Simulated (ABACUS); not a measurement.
Set up this calculation in ABACUS 3.10.1, as the native input.

- Task: relaxation of cell and atoms
- Functional: PBE
- Dispersion: D2
- Potentials or basis: PseudoDojo NC SR 0.4.1 PBE standard
- Cutoff: 1361 eV
- Density cutoff: 5442 eV
- Basis: DZP LCAO (the cutoffs set its grid)
- k mesh: 4 × 4 × 4
- Occupations: fermi-dirac, width 0.05 eV
- Spin: no spin polarisation
- Radial cutoff of the potentials (pseudo_rcut): 7 bohr
- Orbital files: Si Si_confined-atom_7au_2s2p1d.orb, O O_confined-atom_6au_2s2p1d.orb
- Max steps of the relaxation: 60
- Force threshold: 0.01 eV/Å
- Optimiser: cg
- Stress threshold: 0.5 kbar
- SCF threshold on the density: 1e-07
- Max SCF steps: 100
- Eigensolver: genelpa
- Mixing: broyden
- Mixing share: 0.7
- Symmetry key: 1
- Bands: 29
- D2 scale factor: 0.75

The system is SiO2.

```
Si O
1.0
     3.97557    2.29530    2.61654
    -3.97557    2.29530    2.61654
     0.00000   -4.59060    2.61654
Si O
3 6
Direct
  0.28433 0.50000 0.71567
  0.50000 0.71567 0.28433
  0.71567 0.28433 0.50000
  0.33352 0.66648 0.00000
  0.66648 0.00000 0.33352
  0.00000 0.33352 0.66648
  0.69051 0.50000 0.30949
  0.50000 0.30949 0.69051
  0.30949 0.69051 0.50000
```

The cell comes from a database or a generator and needn't be the stable form of this composition.

These files were run (other wordings do the same):

INPUT

```
INPUT_PARAMETERS
suffix              SiO2
calculation         cell-relax
basis_type          lcao
pseudo_dir          ./
orbital_dir         ./
symmetry            1
dft_functional      pbe
ecutwfc             100
pseudo_rcut         7
nspin               1
nbands              29
ks_solver           genelpa
smearing_method     fd
smearing_sigma      0.00367493
scf_thr             1e-07
scf_nmax            100
mixing_type         broyden
mixing_beta         0.7
cal_force           1
cal_stress          1
vdw_method          d2
vdw_s6              0.75
out_mul             1
relax_nmax          60
force_thr_ev        0.01
relax_method        cg
out_stru            1
stress_thr          0.5
```

STRU

```
ATOMIC_SPECIES
Si 28.0850 Si.upf
O 15.9990 O.upf

NUMERICAL_ORBITAL
Si_confined-atom_7au_2s2p1d.orb
O_confined-atom_6au_2s2p1d.orb

LATTICE_CONSTANT
1.8897261246

LATTICE_VECTORS
3.9755720963 2.2952976200 2.6165425814
-3.9755720963 2.2952976200 2.6165425814
0.0000000000 -4.5905952400 2.6165425814

ATOMIC_POSITIONS
Direct

Si
0.0
3
0.2843290800 0.5000000000 0.7156709200 1 1 1
0.5000000000 0.7156709200 0.2843290800 1 1 1
0.7156709200 0.2843290800 0.5000000000 1 1 1

O
0.0
6
0.3335183350 0.6664816650 0.0000000000 1 1 1
0.6664816650 0.0000000000 0.3335183350 1 1 1
0.0000000000 0.3335183350 0.6664816650 1 1 1
0.6905117700 0.5000000000 0.3094882300 1 1 1
0.5000000000 0.3094882300 0.6905117700 1 1 1
0.3094882300 0.6905117700 0.5000000000 1 1 1
```

KPT

```
K_POINTS
0
Gamma
4 4 4 0 0 0
```

Potentials or basis: PseudoDojo NC SR 0.4.1 PBE standard, DZP LCAO (the cutoffs set its grid).

Command:

```sh
$ OMP_NUM_THREADS=1 mpirun -np 4 abacus > log
```

It gave:

```yaml
Relaxed_volume: 15.98 Å³/atom
Relaxed_cell: a = 5.283 Å, b = 5.283 Å, c = 5.283 Å, α = 97.03°, β = 97.03°, γ = 97.03°
Space_group_after_relaxing_to_0.05_Å: R32 (No. 155)
Energy_gained_by_relaxing: 23.5 meV/atom
Ionic_steps: 26
Pressure_after_relaxing: 0.0 GPa
Largest_force_after_relaxing: 0.007 eV/Å
Mulliken_charges: Si +0.37, +0.36; O -0.18, -0.15, -0.13, -0.21, -0.19, -0.24 e
Dispersion_energy_per_atom: -0.077 eV
```

Caveat: the atomic orbitals were generated for these runs and aren't a published set; Mulliken charges move with the basis; the basis of atomic orbitals isn't converged, which shifts pressures, moduli and gaps.

It took 110 s on 4 MPI ranks on Intel(R) Xeon(R) 6975P-C (Granite Rapids), on a shared host, peak memory 0.48 GiB a rank.
